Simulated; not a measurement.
Runs of the program on SrHI. The structure is tetragonal, space group P4/nmm (No. 129). Conventional cell: a = 4.371 Å, b = 4.371 Å, c = 8.450 Å, α = 90.00°, β = 90.00°, γ = 90.00°. Around I (site symmetry 4mm) lie 4 Sr at 3.20 Å and 4 H at 3.35 Å. Sr (site symmetry 4mm) has 4 H at 2.76 Å as nearest neighbours. H (site symmetry -4m2) has 4 Sr at 2.76 Å and 4 H at 3.09 Å as nearest neighbours.

```csv
task,level,cell,cutoff (eV),points for each segment of the path,gap on the mesh (eV),pressure (GPa),relaxed volume (Å³/atom),largest force (eV/Å)
relaxation of cell and atoms,LDA,relaxed,420,-,3.00,0.0,(c),-
band structure,r2SCAN,as given,500,14,2.72,1.1,-,1.84
relaxation of cell and atoms,r2SCAN,relaxed,500,-,(b),0.0,(a),-
relaxation of cell and atoms,PBEsol,relaxed,420,-,3.19,0.0,25.12,0.01
```

Alike in all rows: potentials or basis built-in PAW; no spin polarisation; k mesh 6 × 6 × 3; smearing fermi-dirac 0.05 eV.

Q: Fill in the values left out.

A: (a) 27.32; (b) 4.06; (c) 23.43.

Caveats: spin-orbit coupling is left out, which moves the levels of the heavy elements; the PAW data sets come from PBE, with cores solved anew for the run's functional, which leaves a small shift of forces and pressure; odd divisions of the mesh miss points on the zone boundary, where band edges often lie, so the gap on the mesh can be too wide (some runs); the plane-wave basis is chosen anew once the cell has moved, so the energies of steps on either side of that aren't comparable (some runs); the k mesh misses the band edges, so the gap on the mesh is wider than the one along the path (some runs); forces of over 1 eV/Å show positions far from the minimum, so gaps and moduli don't describe the material at rest (some runs).

A k mesh can miss the band edges, and the runs leave out spin-orbit coupling on I, Sr.

Runs at the PBE level aren't shown here.

Wall-clock times with 6 atoms in the input: PBEsol cell relaxation, 33 s; LDA cell relaxation, 50 s; r2SCAN band structure, 58 s; r2SCAN cell relaxation, 81 s. They ran on one thread of Intel Xeon at 2.3 GHz. Launch command: `dft run input.yaml --threads 1 --pin off --max-ram 3584MiB --backend cpu --events-out ev --progress --plain --runs-dir out`. Each time covers all that its run computed. The hosts were shared, so the times are rough. The program was a development build.
